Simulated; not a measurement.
YPt3: strain and displacement

```xyz
4
Lattice="4.0761 0.0000 0.0000 0.0000 4.0761 0.0000 0.0000 0.0000 4.0761" Properties=species:S:1:pos:R:3 pbc="T T T"
Y     0.0000    0.0000    0.0000
Pt    0.0000    2.0381    2.0381
Pt    2.0381    0.0000    2.0381
Pt    2.0381    2.0381    0.0000
```

Atom numbers follow the list: Y1, Pt2, Pt3, Pt4.

The conventional cell has a = 4.076 Å, b = 4.076 Å, c = 4.076 Å, α = 90.00°, β = 90.00°, γ = 90.00°. Around Y (atom 1) lie 12 Pt at 2.88 Å. Pt (atom 2) has 4 Y at 2.88 Å and 8 Pt at 2.88 Å as nearest neighbours.

The cell is COD entry 1538851, as deposited and not checked against the literature; nothing was relaxed.

Spin polarisation is left out, and whether a magnetic state lies lower isn't shown here.

Spin–orbit coupling is left out, though it moves levels of the heavy atoms by tenths of an eV or more.

All numbers below come from an electronic-structure code, DFT, PBEsol, all-electron LAPW, scalar-relativistic.

Numerical set-up: a Γ-centred 8×8×8 k mesh, Fermi–Dirac smearing of 0.08 eV, basis error target 0.5 meV/atom, no spin polarisation.

The unchanged cell is at -1.71 GPa.

In a metal, stresses and small energies carry noise from the k mesh.

x, y and z are the Cartesian axes of the cell as listed; fractional coordinates follow a strain, and an engineering shear is twice the off-diagonal strain component.

**Question.** With this change (equal xy, yz and zx engineering shear strains of -2 %), what becomes of the energy and stress?

**Answer.** Energy change +6 meV/atom; stress change (xx, yy, zz, yz, xz, xy) 0.27, 0.27, 0.27, 1.97, 1.97, 1.97 GPa, compression positive.

With equal xy, yz and zx engineering shear strains of -1 %: energy change +2 meV/atom; stress change (xx, yy, zz, yz, xz, xy) 0.07, 0.07, 0.07, 0.99, 0.99, 0.99 GPa, compression positive.

**Question.** With this change (equal xy, yz and zx engineering shear strains of +1 %), what becomes of the energy and stress?

**Answer.** Energy change +2 meV/atom; stress change (xx, yy, zz, yz, xz, xy) 0.07, 0.07, 0.07, -1.00, -1.00, -1.00 GPa, compression positive.

With equal xy, yz and zx engineering shear strains of +2 %: energy change +6 meV/atom; stress change (xx, yy, zz, yz, xz, xy) 0.28, 0.28, 0.28, -2.00, -2.00, -2.00 GPa, compression positive.

Cost: 5 timed runs behind this (inputs of 4 atoms) needed 3 to 3.3 min of wall time each (median 3.2 min), on one thread of Arm Neoverse V1 or Arm Neoverse V2. Launch command: `dft run input.yaml --threads 1 --pin off --max-ram 4096MiB --backend cpu --events-out ev --progress --plain --runs-dir out`. The hosts were shared, so the times are rough. The program was a development build.
